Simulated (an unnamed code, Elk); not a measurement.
**Volume dependence in SnS$_{2}$ by APW+lo**

```
Sn S
1.0
     3.59830    0.00000    0.00000
    -1.79915    3.11622    0.00000
     0.00000    0.00000    5.49400
Sn S
1 2
Direct
  0.00000 0.00000 0.00000
  0.66667 0.33333 0.26390
  0.33333 0.66667 0.73610
```

Atom numbers follow the list: Sn1, S2, S3.

The geometry is COD entry 7038081, unchecked; take it as a test cell.

Spin–orbit coupling is left out, though it moves levels of the heavy atoms by tenths of an eV or more.

Method: DFT, PBE, all-electron APW+lo, Dirac cores, scalar-relativistic bands in Elk 11.2.3 with local patches.

The runs use a Γ-centred 9×9×5 k mesh, Fermi–Dirac smearing of 0.0272 eV, R·Kmax = 8 on the mean sphere radius, lmax = 10, no spin polarisation; local orbitals for empty d or f shells were added to the species files; the unnamed code's LAPW agrees with Elk's plain run of this crystal within 0.15 eV in the gap (where the two part, Elk's levels and gaps are left out).

Sphere radii are held at Sn 2.38, S 2.02 bohr in all runs.

| run | gap on the k mesh (eV) | sphere charge Sn1 (e) | sphere charge S2 (e) |
| --- | --- | --- | --- |
| V/V(cell) = 0.94 | 1.28 | 47.662 | 14.027 |
| V/V(cell) = 0.96 | 1.24 | 47.634 | 14.011 |
| V/V(cell) = 0.98 | 1.21 | 47.608 | 13.996 |
| V/V(cell) = 0.99 | 1.20 | 47.596 | 13.989 |
| V/V(cell) = 1 | 1.18 | 47.584 | 13.982 |
| V/V(cell) = 1.01 | 1.16 | 47.573 | 13.975 |
| V/V(cell) = 1.02 | 1.15 | 47.562 | 13.969 |
| V/V(cell) = 1.04 | 1.12 | 47.541 | 13.956 |
| V/V(cell) = 1.06 | 1.09 | 47.522 | 13.944 |

Wall time of the runs with 3 atoms in the input: unnamed code, 45 s. They ran on one thread of various Arm Neoverse and Intel Xeon processors (where recorded). Some hosts were shared with other jobs. The unnamed code was a development build.
